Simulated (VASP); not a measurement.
# Rigid-band doping: Fermi levels taken from another run whose energies lie 1 eV higher

Each of these inputs has this fault, where another one for the same material works. The last column compares the two results.

| Material | Functional | What happens |
|---|---|---|
| NaF, Fm-3m (no. 225) | PBE | carrier densities off by up to 31280 % |
| SnO, P4/nmm (no. 129) | PBE | carrier densities off by up to 77941 % |
| PbSe, Fm-3m (no. 225) | PBEsol | carrier densities off by up to 49262 % |
| SnTe, Fm-3m (no. 225) | LDA | carrier densities off by up to 4709282 % |
| PbTe, Fm-3m (no. 225) | PBEsol | carrier densities off by up to 193380 % |
| GaN, P6_3mc (no. 186) | LDA | carrier densities off by up to 73118 % |

The input for NaF that works:

INCAR.step1:
```
PREC = Accurate
ENCUT = 400
EDIFF = 1E-6
ISMEAR = 0
SIGMA = 0.02
LASPH = T
LREAL = F
ALGO = Normal
NELM = 120
LWAVE = F
LCHARG = T
NBANDS = 14
KPAR = 2
GGA = PE
```

INCAR.step2, as INCAR.step1 but for:
```
- LWAVE = F
- LCHARG = T
+ LCHARG = F
+ ISTART = 0
+ LWAVE = T
+ ICHARG = 11
```

INCAR.step3:
```
PREC = Accurate
ENCUT = 400
EDIFF = 1E-6
ISMEAR = -1
SIGMA = 0.04309
LASPH = T
LREAL = F
ALGO = None
NELM = 1
LCHARG = F
NBANDS = 14
GGA = PE
ISTART = 1
LWAVE = F
ICHARG = 11
KPAR = 2
EFERMI = -2.2274
```

INCAR.step4, as INCAR.step3 but for:
```
- EFERMI = -2.2274
+ EFERMI = -2.1274
```

INCAR.step5 to INCAR.step8 change the same tag again: EFERMI = -2.0774, 4.1189, 4.1689, 4.2689.

KPOINTS.step1:
```
k-points
0
Gamma
  8 8 8
```

KPOINTS.step2:
```
Automatic mesh
0
Gamma
  24 24 24
  0 0 0
```

POSCAR:
```
NaF
1.0
    0.0000000000      2.3200000000      2.3200000000
    2.3200000000      0.0000000000      2.3200000000
    2.3200000000      2.3200000000      0.0000000000
Na F
1 1
Direct
    0.0000000000      0.0000000000      0.0000000000
    0.5000000000      0.5000000000      0.5000000000
```

Commands (each step's output is kept before the next begins):
```
cat potpaw_PBE.64/Na_pv/POTCAR potpaw_PBE.64/F/POTCAR > POTCAR
cp INCAR.step1 INCAR
cp KPOINTS.step1 KPOINTS
mpirun -np 2 vasp_std > vasp.out
cp INCAR.step2 INCAR
cp KPOINTS.step2 KPOINTS
mpirun -np 2 vasp_std > vasp.out
cp INCAR.step3 INCAR
mpirun -np 2 vasp_std > vasp.out
cp INCAR.step4 INCAR
mpirun -np 2 vasp_std > vasp.out
cp INCAR.step5 INCAR
mpirun -np 2 vasp_std > vasp.out
cp INCAR.step6 INCAR
mpirun -np 2 vasp_std > vasp.out
cp INCAR.step7 INCAR
mpirun -np 2 vasp_std > vasp.out
cp INCAR.step8 INCAR
mpirun -np 2 vasp_std > vasp.out
```

Changes against the working input:
```
(step 3)
- EFERMI = -2.2274
+ EFERMI = -1.2274
(step 4)
- EFERMI = -2.1274
+ EFERMI = -1.1274
(step 5)
- EFERMI = -2.0774
+ EFERMI = -1.0774
(step 6)
- EFERMI = 4.1189
+ EFERMI = 5.1189
(step 7)
- EFERMI = 4.1689
+ EFERMI = 5.1689
(step 8)
- EFERMI = 4.2689
+ EFERMI = 5.2689
```

The working inputs serve as the yardstick here. Their own meshes and cutoffs needn't be converged.

Time and hardware: 18 timed runs behind this (inputs of 2 to 4 atoms) took 42 s to 86 min of wall time each (median 1.7 min), on 2 to 4 MPI ranks of various AMD EPYC and Intel Xeon processors. For example: LDA relaxation (2 runs, 2 to 4 atoms), 12 to 13 min each on 2 to 4 MPI ranks; PBEsol relaxation (2 runs, 2 atoms), 34 to 59 min each on 2 MPI ranks; PBE relaxation (2 runs, 2 to 4 atoms), 19 to 86 min each on 2 to 4 MPI ranks. The times give a sense of scale, and aren't a controlled comparison. The hosts were shared with other jobs.
